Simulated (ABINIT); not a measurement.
Set up this calculation in ABINIT 10.8.3 (patched build), as the native input.

```
Task                : single point
Functional          : PBE
Potentials or basis : PseudoDojo NC SR PBE v0.4.1 standard
Cutoff              : 1170 eV
k mesh              : 7 × 7 × 7
Occupations         : fermi-dirac, width 0.05 eV
Spin                : no spin polarisation
```

Crystal: TaSe2.

```xyz
3
Lattice="1.7359 1.0022 6.7393 -1.7359 1.0022 6.7393 0.0000 -2.0044 6.7393" Properties=species:S:1:pos:R:3 pbc="T T T"
Ta    0.0000    0.0000   20.2165
Se    0.0000    0.0000   11.8107
Se    0.0000    0.0000   15.1409
```

Measurements of this composition are mostly on another form, of space group No. 194.

The input as run:

run.abi

```
pp_dirpath "./"
pseudos "Ta.upf, Se.upf"

acell 13.2867433525 13.2867433525 13.2867433525
rprim
     0.2468914443     0.1425428418     0.9585020360
    -0.2468914443     0.1425428418     0.9585020360
     0.0000000000    -0.2850856837     0.9585020360
ntypat 2
znucl 73 34
natom 3
typat 1 2 2
xred
     0.9999379300     0.9999379300     0.9999379300
     0.5841710600     0.5841710600     0.5841710600
     0.7488910100     0.7488910100     0.7488910100

ecut 43.0

kptopt 1
ngkpt 7 7 7
nshiftk 1
shiftk 0.0 0.0 0.0

ixc 11

nband 27
occopt 3
tsmear 0.00183747

nstep 100
tolvrs 1.0e-10

iomode 3
prtwf 0
prtden 0
prteig 0
prtebands 0
enunit 2
```

Potentials or basis: PseudoDojo NC SR PBE v0.4.1 standard.

Launch:

```sh
$ abinit run.abi > log 2>&1
```

Results of the run:

```yaml
Pressure: 0.8 GPa
Largest_force: 0.161 eV/Å
Band_gap_on_the_k_mesh: none (metal or under the smearing width)
Valence_electrons_inside_the_program's_atomic_spheres: Ta 9.19; Se 13.27
```

It took 16 min on 1 thread of Arm Neoverse V1, on a shared host, peak memory 0.34 GiB.
